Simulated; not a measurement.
**Piezoelectric response of GeF4 — the program, plane waves and PAW**

Space group I-43m (No. 217), 5 atoms in the cell of the first input below: a = 5.047 Å, b = 5.047 Å, c = 5.047 Å, α = 109.47°, β = 109.47°, γ = 109.47°.

The structure is a measured one, not always of the ambient phase, relaxed without spin–orbit coupling to zero pressure (pressure 0.0 GPa with this functional, without spin–orbit coupling). Functional: PBE.

Input:

```yaml
crystal:
  lattice:
    - [-2.9136381388, 2.9136381388, 2.9136381388]
    - [2.9136381388, -2.9136381388, 2.9136381388]
    - [2.9136381388, 2.9136381388, -2.9136381388]
  atoms:
    - { symbol: Ge, position: [0.0, 0.0, 0.0] }
    - { symbol: F, position: [0.3395879861, 0.3395879861, 0.3395879861] }
    - { symbol: F, position: [0.6604120139, 0.0, 0.0] }
    - { symbol: F, position: [0.0, 0.0, 0.6604120139] }
    - { symbol: F, position: [0.0, 0.6604120139, 0.0] }
basis:
  ecutwfc: 420
  ecutrho_ratio: 4
kpoints:
  mp_grid: { grid: [8, 8, 8] }
hamiltonian:
  xc: pbe
scf:
  occupations: { method: fixed }
output:
  forces: true
  stress: true
  eigenvalues: true
  polarization: {}
elastic:
  mode: relaxed_ion
  stencil: two_point
```

```bash
dft run input.yaml --threads 8 --pin off --max-ram 15360MiB --backend cpu --events-out ev --progress --plain --runs-dir out
```

Time: 65 s on 8 threads of Arm Neoverse V2, with other jobs on the host, peak memory 0.78 GiB.

Elastic constants with relaxed ions (GPa, engineering shears):

```
     xx   yy   zz   yz   xz   xy
xx  4.0  2.4  2.4  0.0  0.0  0.0
yy  2.4  4.0  2.4  0.0  0.0  0.0
zz  2.4  2.4  4.0  0.0  0.0  0.0
yz  0.0  0.0  0.0  2.5  0.0  0.0
xz  0.0  0.0  0.0  0.0  2.5  0.0
xy  0.0  0.0  0.0  0.0  0.0  2.5
```

Proper piezoelectric stress tensor e (C/m²):

```csv
,xx,yy,zz,yz,xz,xy
x,0.000,0.000,0.000,0.120,0.000,0.000
y,0.000,0.000,0.000,0.000,0.120,0.000
z,0.000,0.000,0.000,0.000,0.000,0.120
```

Signs follow the polarity of the cell as typed: the inverted crystal has all signs reversed.

Problem. Which piezoelectric strain constant d is largest in size (symmetry may tie others with it)?

Solution. d = e C⁻¹ gives d(x; yz) = 48.7 pC/N, tied by symmetry with others.

```
    xx   yy   zz    yz    xz    xy
x  0.0  0.0  0.0  48.7   0.0   0.0
y  0.0  0.0  0.0   0.0  48.7   0.0
z  0.0  0.0  0.0   0.0   0.0  48.7
```

The sizeable strain coefficient of 48.7 pC/N reflects mechanical softness more than strong electromechanical coupling: a modest stress coefficient of 0.120 C/m² is divided by a shear stiffness of only 2.5 GPa. GeF4 is a molecular crystal, in which stiff, polar Ge–F bonds hold each tetrahedron together while weak intermolecular forces carry most of the strain. The tetrahedra have no permanent dipole, and symmetry forbids their rigid rotation at first order in this shear. The polarization therefore probably comes from slight distortion of the molecules and of their electron clouds. The lattice is softer still against tetragonal shear, but that deformation produces no linear polarization in this crystal class, so the softest shear does not contribute to d.

PBE lacks the long-range dispersion that contributes much of the cohesion here, so the relaxed cell is probably too large and the shear stiffness too low. The value of d is thus more likely an overestimate than a quantitative prediction. The relaxed-ion tensor alone does not separate the electronic contribution from that of the atomic displacements.
